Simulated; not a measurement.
Input for the program (plane-wave DFT, PAW):

```yaml
crystal:
  lattice:
    - [3.1393032032, 0.0, 0.0]
    - [0.0, 3.1393032032, 0.0]
    - [0.0, 0.0, 25.6594677495]
  atoms:
    - { symbol: Ta, position: [0.5, 0.5, 0.3312617425] }
    - { symbol: C, position: [0.0, 0.0, 0.3312617425] }
    - { symbol: Ta, position: [0.0, 0.0, 0.417772601] }
    - { symbol: C, position: [0.5, 0.5, 0.417772601] }
    - { symbol: Ta, position: [0.5, 0.5, 0.5016718048] }
    - { symbol: C, position: [0.0, 0.0, 0.5049817309] }
    - { symbol: Ta, position: [0.0, 0.0, 0.5850288207] }
    - { symbol: C, position: [0.5, 0.5, 0.5919528995] }
    - { symbol: F, position: [0.25, 0.75, 0.6628818844] }
basis:
  ecutwfc: 420
kpoints:
  mp_grid: { grid: [9, 9, 1] }
hamiltonian:
  xc: pbesol
scf:
  occupations: { method: gaussian, width: 0.1 }
output:
  forces: true
  eigenvalues: true
  write_density: true
  write_potential: true
  elf: true
  volumetric_format: npy
relax:
  adjacent_minimum: "off"
  f_tol: 0.03
  max_steps: 70
  constraints: [{ sites: [0, 1, 2, 3] }]
efield:
  axis: 3
  dipole_correction: true
  ramp_width: 0.04
```

Run as
```bash
dft run input.yaml --threads 2 --pin off --max-ram 5120MiB --backend cpu --events-out ev --progress --plain --runs-dir out
```

Computed with an electronic-structure code, DFT PBEsol, scalar-relativistic, plane waves, PAW.

From the run's log, abridged:

```
Pseudopotentials: kind: paw
Pseudopotential: Ta, paw, valence charge 13, recommended cutoff 420 eV (normal)
Pseudopotential: C, paw, valence charge 4, recommended cutoff 420 eV (normal)
Pseudopotential: F, paw, valence charge 7, recommended cutoff 420 eV (normal)
Functional definition: PBEsol
Crystal: 9 atoms, lattice volume = 252.880 Å³
Basis set: ecut = 420 eV, 4997 PW (Γ), exchange–correlation on 48×48×360 points (8 copies of the dense FFT grid, shifted against one another)
Bands: 47, of which v1, the nominal top of the filled ones, is band 38 counted from 1 (37 counted from 0)
Symmetry: 2 space group operations
Space group: Cm (ITA 8), of the structure as read, at distance tolerance 6.3e-5 Å
k-points: 25 of 81 (time reversal used)
Initial density: superposition of atomic densities (neutral atoms: chi_scale 0, normalization atom), corrected by the library's trained network
Initial wavefunctions: pseudopotential atomic-orbital guess
Functional: x = pbesol(κ = 0.804, μ = 0.12345679), c = pbesol(β = 0.046)
SCF iter   1: F=—  HF=-41015.241951 eV  |F-HF|=—  |Δ(HF+E_count)|=         —  Δρ=1.31e-2  dr2=1.30e0  ethr=1.77e-3  p=-0.291 e·Å  D=-2.08e-1 V/Å  ΔV_dip=5.35 eV  dr2_dipole=4.80e-3  V_vac-E_F(+/−)=9.24/3.89 eV  ⟨swp⟩=9.7  Hψ=6395  notcnv=0
efield: sawtooth ramp at fractional position 0.9771 (placed from the atoms, in the widest stretch of the axis that holds none; the zero of the levels goes with the place), width 0.0400; the density the first Hamiltonian is built on has a dipole p = -0.291 e·Å; the dipole correction subtracts the counter field D = -2.08e-1 V/Å, which shifts the + side's vacuum level by +5.35 eV against the − side's; the planar-averaged density in the ramp window peaks in size at 2.1e-5 e/Å³
SCF iter   2: F=—  HF=-41015.129861 eV  |F-HF|=—  |Δ(HF+E_count)|=   1.12e-1  Δρ=4.96e-3  dr2=1.02e-1  ethr=1.73e-3  p=-0.311 e·Å  D=-2.23e-1 V/Å  ΔV_dip=5.72 eV  dr2_dipole=6.16e-4  V_vac-E_F(+/−)=9.31/3.59 eV  ⟨swp⟩=2.0  Hψ=1851  notcnv=0  defer=65
SCF iter   3: F=—  HF=-41015.136062 eV  |F-HF|=—  |Δ(HF+E_count)|=   6.20e-3  Δρ=3.26e-3  dr2=2.83e-2  ethr=1.36e-4  p=-0.307 e·Å  D=-2.19e-1 V/Å  ΔV_dip=5.63 eV  dr2_dipole=8.86e-5  V_vac-E_F(+/−)=9.11/3.48 eV  ⟨swp⟩=2.4  Hψ=1993  notcnv=0  defer=73
SCF iter   4: F=—  HF=-41015.130255 eV  |F-HF|=—  |Δ(HF+E_count)|=   5.81e-3  Δρ=5.29e-4  dr2=1.61e-3  ethr=3.78e-5  p=-0.312 e·Å  D=-2.24e-1 V/Å  ΔV_dip=5.74 eV  dr2_dipole=1.22e-4  V_vac-E_F(+/−)=9.16/3.42 eV  ⟨swp⟩=2.8  Hψ=1867  notcnv=0  defer=73
SCF iter   5: F=—  HF=-41015.131069 eV  |F-HF|=—  |Δ(HF+E_count)|=   8.15e-4  Δρ=1.77e-4  dr2=1.13e-4  ethr=2.15e-6  p=-0.313 e·Å  D=-2.24e-1 V/Å  ΔV_dip=5.75 eV  dr2_dipole=1.34e-5  V_vac-E_F(+/−)=9.14/3.39 eV  ⟨swp⟩=2.8  Hψ=1940  notcnv=0  defer=67
SCF iter   6: F=—  HF=-41015.131192 eV  |F-HF|=—  |Δ(HF+E_count)|=   1.22e-4  Δρ=4.63e-5  dr2=1.78e-5  ethr=1.51e-7  p=-0.314 e·Å  D=-2.24e-1 V/Å  ΔV_dip=5.76 eV  dr2_dipole=1.14e-6  V_vac-E_F(+/−)=9.14/3.38 eV  ⟨swp⟩=2.5  Hψ=2086  notcnv=0  defer=67
SCF iter   7: F=-41015.131206 eV  HF=-41015.131206 eV  |F-HF|=2.40e-7  |Δ(HF+E_count)|=   1.47e-5  Δρ=1.24e-5  dr2=1.09e-6  ethr=2.37e-8  p=-0.314 e·Å  D=-2.25e-1 V/Å  ΔV_dip=5.77 eV  dr2_dipole=1.23e-8  V_vac-E_F(+/−)=9.13/3.37 eV  ⟨swp⟩=25.8  Hψ=13997  notcnv=0
SCF 1 converged in 7 iterations: F = -41015.131206 eV  dr2 = 1.09e-6
relax step   1: F+E_penalty+E_count = -41015.13120640 eV  Δ(F+E_penalty+E_count) = +0.000e0 eV  max|allowed force component| = 4.440e0 eV/Å  Δτ_max = 0.0000 Å  (7 SCF iters, dr2 threshold 2.25e-5 eV, accepted)
Initial density: handed on by an earlier stage of this run
Initial wavefunctions: those handed on with the density
SCF iter   1: F=—  HF=-41016.213675 eV  |F-HF|=—  |Δ(HF+E_count)|=         —  Δρ=1.39e-2  dr2=6.89e-1  ethr=9.28e-4  p=-0.314 e·Å  D=-2.25e-1 V/Å  ΔV_dip=5.77 eV  dr2_dipole=2.49e-1  V_vac-E_F(+/−)=9.07/3.31 eV  ⟨swp⟩=1.9  Hψ=5015  notcnv=0  defer=78
efield: sawtooth ramp at fractional position 0.9771 (handed on by an earlier solve), width 0.0400; the density the first Hamiltonian is built on has a dipole p = -0.314 e·Å; the dipole correction subtracts the counter field D = -2.25e-1 V/Å, which shifts the + side's vacuum level by +5.77 eV against the − side's; the planar-averaged density in the ramp window peaks in size at 2.5e-6 e/Å³
SCF iter   2: F=—  HF=-41016.134615 eV  |F-HF|=—  |Δ(HF+E_count)|=   7.91e-2  Δρ=8.13e-3  dr2=1.99e-1  ethr=9.19e-4  p=-0.179 e·Å  D=-1.28e-1 V/Å  ΔV_dip=3.28 eV  dr2_dipole=3.39e-3  V_vac-E_F(+/−)=6.64/3.36 eV  ⟨swp⟩=3.6  Hψ=2268  notcnv=0  defer=78
SCF iter   3: F=—  HF=-41016.079807 eV  |F-HF|=—  |Δ(HF+E_count)|=   5.48e-2  Δρ=2.14e-3  dr2=1.52e-2  ethr=2.65e-4  p=-0.233 e·Å  D=-1.66e-1 V/Å  ΔV_dip=4.27 eV  dr2_dipole=2.61e-3  V_vac-E_F(+/−)=7.63/3.36 eV  ⟨swp⟩=3.0  Hψ=2217  notcnv=0  defer=86
SCF iter   4: F=—  HF=-41016.077488 eV  |F-HF|=—  |Δ(HF+E_count)|=   2.32e-3  Δρ=5.03e-4  dr2=1.31e-3  ethr=2.02e-5  p=-0.227 e·Å  D=-1.63e-1 V/Å  ΔV_dip=4.18 eV  dr2_dipole=3.34e-4  V_vac-E_F(+/−)=7.54/3.36 eV  ⟨swp⟩=2.9  Hψ=1897  notcnv=0  defer=86
SCF iter   5: F=—  HF=-41016.077345 eV  |F-HF|=—  |Δ(HF+E_count)|=   1.43e-4  Δρ=9.00e-5  dr2=1.01e-4  ethr=1.74e-6  p=-0.227 e·Å  D=-1.62e-1 V/Å  ΔV_dip=4.16 eV  dr2_dipole=2.48e-5  V_vac-E_F(+/−)=7.53/3.37 eV  ⟨swp⟩=2.5  Hψ=1679  notcnv=0  defer=86
SCF iter   6: F=-41016.077344 eV  HF=-41016.077346 eV  |F-HF|=1.68e-6  |Δ(HF+E_count)|=   7.34e-7  Δρ=2.84e-5  dr2=3.29e-6  ethr=1.33e-7  p=-0.226 e·Å  D=-1.62e-1 V/Å  ΔV_dip=4.16 eV  dr2_dipole=9.01e-7  V_vac-E_F(+/−)=7.52/3.37 eV  ⟨swp⟩=24.6  Hψ=14919  notcnv=0
SCF 2 converged in 6 iterations: F = -41016.077344 eV  dr2 = 3.29e-6
relax step   2: F+E_penalty+E_count = -41016.07734404 eV  Δ(F+E_penalty+E_count) = -9.461e-1 eV  max|allowed force component| = 1.783e0 eV/Å  Δτ_max = 0.1927 Å  (6 SCF iters, dr2 threshold 1.00e-4 eV, accepted)
SCF iter   1: F=—  HF=-41016.645114 eV  |F-HF|=—  |Δ(HF+E_count)|=         —  Δρ=1.02e-2  dr2=7.83e-1  ethr=1.09e-3  p=-0.226 e·Å  D=-1.62e-1 V/Å  ΔV_dip=4.16 eV  dr2_dipole=3.09e-1  V_vac-E_F(+/−)=7.48/3.32 eV  ⟨swp⟩=1.8  Hψ=4849  notcnv=0  defer=95
efield: sawtooth ramp at fractional position 0.9771 (handed on by an earlier solve), width 0.0400; the density the first Hamiltonian is built on has a dipole p = -0.226 e·Å; the dipole correction subtracts the counter field D = -1.62e-1 V/Å, which shifts the + side's vacuum level by +4.16 eV against the − side's; the planar-averaged density in the ramp window peaks in size at 5.4e-6 e/Å³
SCF iter   2: F=—  HF=-41016.614389 eV  |F-HF|=—  |Δ(HF+E_count)|=   3.07e-2  Δρ=7.32e-3  dr2=4.67e-1  ethr=1.04e-3  p=-0.089 e·Å  D=-6.34e-2 V/Å  ΔV_dip=1.63 eV  dr2_dipole=8.89e-2  V_vac-E_F(+/−)=5.03/3.40 eV  ⟨swp⟩=4.2  Hψ=2343  notcnv=0  defer=96
SCF iter   3: F=—  HF=-41016.521787 eV  |F-HF|=—  |Δ(HF+E_count)|=   9.26e-2  Δρ=1.41e-3  dr2=1.12e-2  ethr=6.23e-4  p=-0.152 e·Å  D=-1.09e-1 V/Å  ΔV_dip=2.79 eV  dr2_dipole=3.58e-3  V_vac-E_F(+/−)=6.17/3.37 eV  ⟨swp⟩=3.1  Hψ=2020  notcnv=0  defer=90
   ...
SCF iter   5: F=-41017.010452 eV  HF=-41017.010464 eV  |F-HF|=1.27e-5  |Δ(HF+E_count)|=   1.26e-5  Δρ=7.41e-5  dr2=1.61e-5  ethr=3.10e-8  p=-0.203 e·Å  D=-1.45e-1 V/Å  ΔV_dip=3.72 eV  dr2_dipole=7.20e-8  V_vac-E_F(+/−)=7.12/3.40 eV  ⟨swp⟩=27.2  Hψ=16102  notcnv=0
SCF 5 converged in 5 iterations: F = -41017.010452 eV  dr2 = 1.61e-5
relax step   5: F+E_penalty+E_count = -41017.01045150 eV  Δ(F+E_penalty+E_count) = -1.540e-1 eV  max|allowed force component| = 3.825e-1 eV/Å  Δτ_max = 0.1949 Å  (5 SCF iters, dr2 threshold 2.32e-5 eV, accepted)
SCF iter   1: F=—  HF=-41017.122199 eV  |F-HF|=—  |Δ(HF+E_count)|=         —  Δρ=6.10e-3  dr2=7.78e-2  ethr=1.30e-3  p=-0.203 e·Å  D=-1.45e-1 V/Å  ΔV_dip=3.72 eV  dr2_dipole=2.52e-4  V_vac-E_F(+/−)=7.11/3.39 eV  ⟨swp⟩=4.2  Hψ=3117  notcnv=0  defer=77
efield: sawtooth ramp at fractional position 0.9771 (handed on by an earlier solve), width 0.0400; the density the first Hamiltonian is built on has a dipole p = -0.203 e·Å; the dipole correction subtracts the counter field D = -1.45e-1 V/Å, which shifts the + side's vacuum level by +3.72 eV against the − side's; the planar-averaged density in the ramp window peaks in size at 3.2e-6 e/Å³
SCF iter   2: F=—  HF=-41017.100158 eV  |F-HF|=—  |Δ(HF+E_count)|=   2.20e-2  Δρ=2.78e-3  dr2=2.15e-2  ethr=1.04e-4  p=-0.208 e·Å  D=-1.49e-1 V/Å  ΔV_dip=3.83 eV  dr2_dipole=8.28e-4  V_vac-E_F(+/−)=7.23/3.40 eV  ⟨swp⟩=3.0  Hψ=2560  notcnv=0  defer=81
SCF iter   3: F=—  HF=-41017.093582 eV  |F-HF|=—  |Δ(HF+E_count)|=   6.58e-3  Δρ=9.05e-4  dr2=3.11e-3  ethr=2.87e-5  p=-0.201 e·Å  D=-1.44e-1 V/Å  ΔV_dip=3.69 eV  dr2_dipole=4.48e-4  V_vac-E_F(+/−)=7.10/3.40 eV  ⟨swp⟩=2.5  Hψ=2054  notcnv=0  defer=81
SCF iter   4: F=—  HF=-41017.092987 eV  |F-HF|=—  |Δ(HF+E_count)|=   5.95e-4  Δρ=2.08e-4  dr2=9.85e-5  ethr=4.15e-6  p=-0.203 e·Å  D=-1.45e-1 V/Å  ΔV_dip=3.73 eV  dr2_dipole=2.08e-7  V_vac-E_F(+/−)=7.14/3.41 eV  ⟨swp⟩=2.8  Hψ=1843  notcnv=0  defer=80
SCF iter   5: F=—  HF=-41017.092984 eV  |F-HF|=—  |Δ(HF+E_count)|=   2.60e-6  Δρ=7.38e-5  dr2=1.32e-5  ethr=1.31e-7  p=-0.203 e·Å  D=-1.45e-1 V/Å  ΔV_dip=3.73 eV  dr2_dipole=1.96e-7  V_vac-E_F(+/−)=7.13/3.41 eV  ⟨swp⟩=2.8  Hψ=2091  notcnv=0  defer=80
SCF iter   6: F=-41017.092982 eV  HF=-41017.092982 eV  |F-HF|=4.02e-7  |Δ(HF+E_count)|=   1.88e-6  Δρ=1.88e-5  dr2=1.28e-6  ethr=1.22e-8  p=-0.203 e·Å  D=-1.45e-1 V/Å  ΔV_dip=3.73 eV  dr2_dipole=3.32e-8  V_vac-E_F(+/−)=7.13/3.41 eV  ⟨swp⟩=25.2  Hψ=13646  notcnv=0
SCF iter   7: F=-41017.092983 eV  HF=-41017.092983 eV  |F-HF|=1.64e-8  |Δ(HF+E_count)|=   4.24e-7  Δρ=5.97e-6  dr2=1.51e-7  ethr=1.70e-9  p=-0.203 e·Å  D=-1.45e-1 V/Å  ΔV_dip=3.73 eV  dr2_dipole=3.38e-9  V_vac-E_F(+/−)=7.13/3.41 eV  ⟨swp⟩=11.2  Hψ=10784  notcnv=0
SCF 6 converged in 7 iterations: F = -41017.092983 eV  dr2 = 1.51e-7
relax step   6: F+E_penalty+E_count = -41017.09298280 eV  Δ(F+E_penalty+E_count) = -8.253e-2 eV  max|allowed force component| = 2.124e-1 eV/Å  Δτ_max = 0.2000 Å  (7 SCF iters, dr2 threshold 9.15e-6 eV, accepted)
SCF iter   1: F=—  HF=-41017.154741 eV  |F-HF|=—  |Δ(HF+E_count)|=         —  Δρ=6.00e-3  dr2=7.50e-2  ethr=1.01e-3  p=-0.203 e·Å  D=-1.45e-1 V/Å  ΔV_dip=3.73 eV  dr2_dipole=1.02e-3  V_vac-E_F(+/−)=7.12/3.39 eV  ⟨swp⟩=4.7  Hψ=3240  notcnv=0  defer=81
efield: sawtooth ramp at fractional position 0.9771 (handed on by an earlier solve), width 0.0400; the density the first Hamiltonian is built on has a dipole p = -0.203 e·Å; the dipole correction subtracts the counter field D = -1.45e-1 V/Å, which shifts the + side's vacuum level by +3.73 eV against the − side's; the planar-averaged density in the ramp window peaks in size at 3.3e-6 e/Å³
SCF iter   2: F=—  HF=-41017.135228 eV  |F-HF|=—  |Δ(HF+E_count)|=   1.95e-2  Δρ=2.95e-3  dr2=2.19e-2  ethr=1.00e-4  p=-0.205 e·Å  D=-1.47e-1 V/Å  ΔV_dip=3.76 eV  dr2_dipole=5.93e-4  V_vac-E_F(+/−)=7.17/3.41 eV  ⟨swp⟩=3.0  Hψ=2288  notcnv=0  defer=78
SCF iter   3: F=—  HF=-41017.129165 eV  |F-HF|=—  |Δ(HF+E_count)|=   6.06e-3  Δρ=1.22e-3  dr2=4.64e-3  ethr=2.92e-5  p=-0.198 e·Å  D=-1.42e-1 V/Å  ΔV_dip=3.63 eV  dr2_dipole=5.62e-4  V_vac-E_F(+/−)=7.04/3.41 eV  ⟨swp⟩=2.8  Hψ=1874  notcnv=0  defer=78
SCF iter   4: F=—  HF=-41017.128296 eV  |F-HF|=—  |Δ(HF+E_count)|=   8.69e-4  Δρ=1.82e-4  dr2=6.88e-5  ethr=6.18e-6  p=-0.201 e·Å  D=-1.44e-1 V/Å  ΔV_dip=3.69 eV  dr2_dipole=7.92e-7  V_vac-E_F(+/−)=7.10/3.41 eV  ⟨swp⟩=2.4  Hψ=1691  notcnv=0  defer=77
SCF iter   5: F=-41017.128280 eV  HF=-41017.128284 eV  |F-HF|=4.04e-6  |Δ(HF+E_count)|=   1.19e-5  Δρ=6.71e-5  dr2=8.16e-6  ethr=1.85e-8  p=-0.201 e·Å  D=-1.44e-1 V/Å  ΔV_dip=3.69 eV  dr2_dipole=1.58e-7  V_vac-E_F(+/−)=7.09/3.41 eV  ⟨swp⟩=26.6  Hψ=16070  notcnv=0
SCF 7 converged in 5 iterations: F = -41017.128280 eV  dr2 = 8.16e-6
relax step   7: F+E_penalty+E_count = -41017.12828017 eV  Δ(F+E_penalty+E_count) = -3.530e-2 eV  max|allowed force component| = 6.741e-2 eV/Å  Δτ_max = 0.2000 Å  (5 SCF iters, dr2 threshold 1.39e-5 eV, accepted)
SCF iter   1: F=—  HF=-41017.131050 eV  |F-HF|=—  |Δ(HF+E_count)|=         —  Δρ=1.40e-3  dr2=4.78e-3  ethr=4.97e-5  p=-0.201 e·Å  D=-1.44e-1 V/Å  ΔV_dip=3.69 eV  dr2_dipole=5.21e-4  V_vac-E_F(+/−)=7.09/3.40 eV  ⟨swp⟩=3.0  Hψ=2692  notcnv=0  defer=67
efield: sawtooth ramp at fractional position 0.9771 (handed on by an earlier solve), width 0.0400; the density the first Hamiltonian is built on has a dipole p = -0.201 e·Å; the dipole correction subtracts the counter field D = -1.44e-1 V/Å, which shifts the + side's vacuum level by +3.69 eV against the − side's; the planar-averaged density in the ramp window peaks in size at 3.6e-6 e/Å³
SCF iter   2: F=—  HF=-41017.129916 eV  |F-HF|=—  |Δ(HF+E_count)|=   1.13e-3  Δρ=5.47e-4  dr2=6.69e-4  ethr=6.37e-6  p=-0.199 e·Å  D=-1.42e-1 V/Å  ΔV_dip=3.66 eV  dr2_dipole=3.31e-6  V_vac-E_F(+/−)=7.06/3.41 eV  ⟨swp⟩=3.0  Hψ=2255  notcnv=0  defer=67
SCF iter   3: F=—  HF=-41017.129665 eV  |F-HF|=—  |Δ(HF+E_count)|=   2.51e-4  Δρ=9.42e-5  dr2=3.72e-5  ethr=8.92e-7  p=-0.199 e·Å  D=-1.42e-1 V/Å  ΔV_dip=3.65 eV  dr2_dipole=1.43e-6  V_vac-E_F(+/−)=7.06/3.41 eV  ⟨swp⟩=2.6  Hψ=1949  notcnv=0  defer=67
SCF iter   4: F=—  HF=-41017.129530 eV  |F-HF|=—  |Δ(HF+E_count)|=   1.35e-4  Δρ=3.88e-5  dr2=5.48e-6  ethr=4.96e-8  p=-0.199 e·Å  D=-1.43e-1 V/Å  ΔV_dip=3.66 eV  dr2_dipole=7.27e-7  V_vac-E_F(+/−)=7.07/3.41 eV  ⟨swp⟩=3.0  Hψ=2354  notcnv=0  defer=67
SCF iter   5: F=—  HF=-41017.129529 eV  |F-HF|=—  |Δ(HF+E_count)|=   4.30e-7  Δρ=1.12e-5  dr2=2.37e-7  ethr=7.31e-9  p=-0.199 e·Å  D=-1.43e-1 V/Å  ΔV_dip=3.66 eV  dr2_dipole=5.94e-10  V_vac-E_F(+/−)=7.07/3.41 eV  ⟨swp⟩=2.4  Hψ=1642  notcnv=0  defer=67
SCF iter   6: F=-41017.129529 eV  HF=-41017.129529 eV  |F-HF|=7.24e-8  |Δ(HF+E_count)|=   1.09e-7  Δρ=3.14e-6  dr2=1.51e-8  ethr=1.33e-10  p=-0.199 e·Å  D=-1.43e-1 V/Å  ΔV_dip=3.66 eV  dr2_dipole=5.36e-11  V_vac-E_F(+/−)=7.07/3.41 eV  ⟨swp⟩=21.0  Hψ=12216  notcnv=0
SCF 8 converged in 6 iterations: F = -41017.129529 eV  dr2 = 1.51e-8
relax step   8: F+E_penalty+E_count = -41017.12952940 eV  Δ(F+E_penalty+E_count) = -1.249e-3 eV  max|allowed force component| = 1.099e-2 eV/Å  Δτ_max = 0.0423 Å  (6 SCF iters, accepted)
WARN: The output density's exchange-correlation potential varies sharply where the density is thin. Do not read a vacuum level from v_tot or v_xc, or from such a field of the output density. On a cell that repeats whose density bears no net charge and no dipole along the vacuum's axis use v_es (v_loc + v_h of the components); under efield.dipole_correction with no amplitude use v_es + v_field, which holds any external_charges[].barrier, or the levels of the report's work_function block, which leave it out; under a non-zero efield.amplitude the vacuum is tilted and has no level; on a cell that repeats and bears such a dipole with no correction it is tilted too, and efield.dipole_correction wi ...
SCF converged after 6 iterations
Free energy (F): -41017.129529 eV
Harris-Foulkes:  -41017.129529 eV  (|F-HF|=7.24e-8)
Internal energy: -41017.113155 eV  (E = F + TS)
E sigma→0 (E₀):  -41017.121342 eV
Entropy (-TS):   -0.016374 eV (-1.819 meV/atom)
Fermi energy:    3.807730 eV
Dipole field:    D = -0.142553 V/Å  (p = -0.199219 e·Å, saw-weighted, corrected)
Work function:   Φ+ = 7.0661 eV   Φ− = 3.4083 eV
Levels:          The Fermi level and band energies are counted from a zero that moves with the ramp; work functions are not
--- Per-component energies (eV) ---
  E_band       = -1394.650012
  E_kinetic    = 2019.889831
  E_local      = -85924.870240  (includes V_loc(G=0)·N_el)
  E_nonlocal   = 248.146228
  E_hartree    = 41987.087576
  E_xc         = -1137.993281
  E_vxc        = -1154.624751  (∫ρ·V_xc dr)
  E_paw        = -33663.979762  (= ΣΔE_a)
  E_vpaw       = -552.949702  (= ΣTr[D̂ρ^β])
  E_aug_tail   = 0.002689  (compensation charges beyond the density's cutoff)
  E_efield     = 0.014200  (sawtooth field / dipole correction)
  E_vefield    = -4.417192  (∫n·V_field dr)
  E_ewald      = 35453.608174
  E_core_change = 0.981431  (= ΣΔE_core)
  E_smearing   = -0.016374  (= −TS)
--- Forces (eV/Å), atoms counted from 1 ---
  atom   1  Ta     0.00021062    -0.00021062     2.91670037
  atom   2  C     -0.00003110     0.00003110    -1.51642587
  atom   3  Ta    -0.00077670     0.00077670     0.25729058
  atom   4  C     -0.00053755     0.00053755    -1.65952668
  atom   5  Ta    -0.00045420     0.00045420     0.00071240
  atom   6  C      0.00058271    -0.00058271     0.00570921
  atom   7  Ta     0.00300746    -0.00300746    -0.01098680
  atom   8  C      0.00053572    -0.00053572     0.00869189
  atom   9  F     -0.00247246     0.00247246    -0.00217383
--- Band table (eV; the first three rows and the last of 25) ---
  k-point 0: bands = ["-65.0574", "-64.9536", "-64.8331", "-64.7944", "-32.0055", "-31.7617", "-31.5348", "-31.3724", "-31.3724", "-31.3322", "-31.3322", "-31.2470", "-31.2470", "-31.2291", "-31.1586", "-31.1586", "-19.5640", "-10.5670", "-9.3720", "-8.6520", "-8.2862", "-2.4811", "-1.5321", "-0.9799", "-0.8550", "-0.8550", "-0.5185", "0.1924", "0.4473", "1.3029", "1.5270", "1.5270", "1.7875", "1.7875", "1.8947", "2.1036", "2.1159", "2.1159", "3.5132", "3.5132", "4.5845", "4.5845", "4.6829", "4.7116", "5.3603", "5.8644", "6.1936"]
  k-point 1: bands = ["-65.0555", "-64.9516", "-64.8303", "-64.7936", "-31.9992", "-31.7539", "-31.5629", "-31.4105", "-31.3616", "-31.3589", "-31.3277", "-31.3245", "-31.2420", "-31.2039", "-31.1941", "-31.1586", "-19.5550", "-10.3402", "-9.1607", "-8.4562", "-8.0838", "-2.5051", "-1.6874", "-1.2290", "-0.9659", "-0.8452", "-0.7130", "-0.0962", "0.2041", "0.5398", "0.8999", "1.1695", "1.2731", "1.6498", "1.7023", "2.1589", "2.2433", "2.4105", "2.7782", "3.7154", "3.8841", "4.2589", "5.1155", "5.2942", "6.0267", "6.3442", "6.6516"]
  k-point 2: bands = ["-65.0508", "-64.9463", "-64.8228", "-64.7920", "-31.9856", "-31.7411", "-31.6478", "-31.5074", "-31.4657", "-31.4083", "-31.3344", "-31.3026", "-31.2845", "-31.2293", "-31.1937", "-31.1607", "-19.5323", "-9.7027", "-8.5693", "-7.9217", "-7.5229", "-2.6922", "-2.2906", "-1.8949", "-1.4782", "-1.0854", "-0.8292", "-0.6886", "-0.5057", "-0.2142", "-0.0510", "0.0727", "0.1166", "0.6017", "0.8880", "1.6045", "3.0464", "3.4922", "3.6418", "3.8806", "4.3320", "4.5088", "5.4616", "5.6900", "5.9287", "6.6468", "7.0815"]
  k-point 24: bands = ["-65.0268", "-64.9210", "-64.7890", "-64.7767", "-31.9075", "-31.7441", "-31.7434", "-31.6649", "-31.6563", "-31.5777", "-31.5679", "-31.5529", "-31.4391", "-31.4265", "-31.3788", "-31.3513", "-19.4229", "-8.6313", "-8.3936", "-7.6073", "-7.3087", "-2.1952", "-1.8672", "-1.7898", "-1.4214", "-1.3864", "-1.1140", "-0.9954", "-0.9636", "-0.7976", "-0.2986", "0.2407", "1.1388", "1.5594", "1.8808", "2.1590", "2.5646", "2.6680", "4.2880", "4.3168", "5.6836", "5.6842", "6.4184", "7.3351", "7.3859", "7.8940", "7.8969"]
--- Relaxed structure (8 steps of the walk, 8 accepted, 0 SCFs on fresh bases) ---
  F+E_penalty+E_count = -41017.12952940 eV   max|allowed force component| = 1.099e-2 eV/Å
  atoms:
    - { symbol: Ta, position: [0.5, 0.5, 0.3312617425] }
    - { symbol: C, position: [0.0, 0.0, 0.3312617425] }
    - { symbol: Ta, position: [0.0, 0.0, 0.417772601] }
    - { symbol: C, position: [0.5, 0.5, 0.417772601] }
    - { symbol: Ta, position: [0.49991864, 0.50008135, 0.50295675] }
    - { symbol: C, position: [-9.31823243e-5, 9.31823243e-5, 0.50493518] }
    - { symbol: Ta, position: [-0.00017029, 0.00017029, 0.59563109] }
    - { symbol: C, position: [0.49988729, 0.50011270, 0.58880014] }
    - { symbol: F, position: [0.00036308, 0.99963691, 0.66783708] }
```

The relaxation met its thresholds.

The run took 3 min on 2 threads of Arm Neoverse V1, on a shared host, peak memory 0.61 GiB.

Spin–orbit coupling is left out, which can shift energies with elements as heavy as these. Spin polarisation was left out, and a magnetic state may lie lower.